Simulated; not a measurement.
Cd2SeS: the effect of functional

Crystal: Cd2SeS.

```
CELL_PARAMETERS angstrom
4.35421 0.00000 0.00000
-2.17710 3.77085 0.00000
0.00000 0.00000 7.10009
ATOMIC_POSITIONS crystal
Cd 0.33333 0.66667 0.00964
Cd 0.00000 0.00000 0.49023
Se 0.33333 0.66667 0.62575
S 0.00000 0.00000 0.12238
```

The cell comes from a database or a generator and needn't be the stable form of this composition.

The cell isn't the ideal one: volume scaled by 1.04.

Alike in all runs:

* Program: an electronic-structure code
* Task: single point
* Potentials or basis: all-electron LAPW, scalar-relativistic
* Cutoff: 238 eV (chosen from the basis error)
* Basis error allowed: 0.002 eV/atom
* k mesh: 7 × 7 × 4
* Occupations: fermi-dirac, width 0.05 eV
* Spin: no spin polarisation

Problem. One run gave: gap on the mesh 0.33 eV; pressure -6.2 GPa; largest force 0.05 eV/Å. Which functional did it use?
A. PBEsol
B. LDA
C. r2SCAN

Solution. B.

| functional | gap on the mesh (eV) | pressure (GPa) | largest force (eV/Å) |
| --- | --- | --- | --- |
| LDA | 0.33 | -6.2 | 0.05 |
| PBEsol | 0.48 | -4.4 | 0.03 |
| r2SCAN | 1.06 | -3.4 | 0.02 |

Wall times with 4 atoms in the input: PBEsol single point, 48 s; LDA single point, 49 s; r2SCAN single point, 57 s. They ran on 2 threads of Intel Xeon at 2.5 GHz (Skylake/Cascade Lake). This isn't a like-for-like benchmark. The hosts were shared, so the times are rough. The program was a development build.
